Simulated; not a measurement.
RbCl:

```
CELL_PARAMETERS angstrom
3.93597 0.00000 0.00000
0.00000 3.93597 0.00000
0.00000 0.00000 3.93597
ATOMIC_POSITIONS crystal
Rb 0.00000 0.00000 0.00000
Cl 0.50000 0.50000 0.50000
```

Measurements of this composition are mostly on another form, of space group No. 225.

```yaml
Program: an electronic-structure code
Task: single point
Functional: PBE
Potentials_or_basis: all-electron LAPW, scalar-relativistic
Cutoff: 121 eV (chosen from the basis error)
Basis_error_allowed: 0.001 eV/atom
k_mesh: 7 × 7 × 7
Occupations: fermi-dirac, width 0.05 eV
Spin: no spin polarisation
```

On this cell: pressure 0.9 GPa; largest force zero by symmetry; band gap on the k mesh 4.99 eV, indirect (least direct gap 5.06 eV).

The same run follows on a disturbed copy (atoms moved at random, drawn with an rms of 0.05 Å):

```xyz
2
Lattice="3.9360 0.0000 0.0000 0.0000 3.9360 0.0000 0.0000 0.0000 3.9360" Properties=species:S:1:pos:R:3 pbc="T T T"
Rb    0.0272    0.0395   -0.0233
Cl    1.9982    2.0258    2.0123
```

**Question.** What does the disturbed cell give?

**Answer.** The energy moves by +1.1 meV/atom; pressure 1.0 GPa; largest force 0.062 eV/Å; band gap on the k mesh 4.99 eV, indirect (least direct gap 5.06 eV).

Forces on the atoms (eV/Å):
```
Rb   0.003  0.017  0.060
Cl  -0.003 -0.017 -0.060
```

Caveats: an odd mesh through Γ misses points on the zone boundary, where band edges often lie.

Time and hardware: of two timed runs behind this (PBE single point; inputs of 2 atoms), the shorter took 2.7 s of wall time and the longer 26 s, on one thread of AMD EPYC 7R13 (Zen 3). Launch command: `dft run input.yaml --threads 1 --pin off --max-ram 2560MiB --backend cpu --events-out ev --progress --plain --runs-dir out`. The hosts were shared, so the times are rough. The program was a development build.
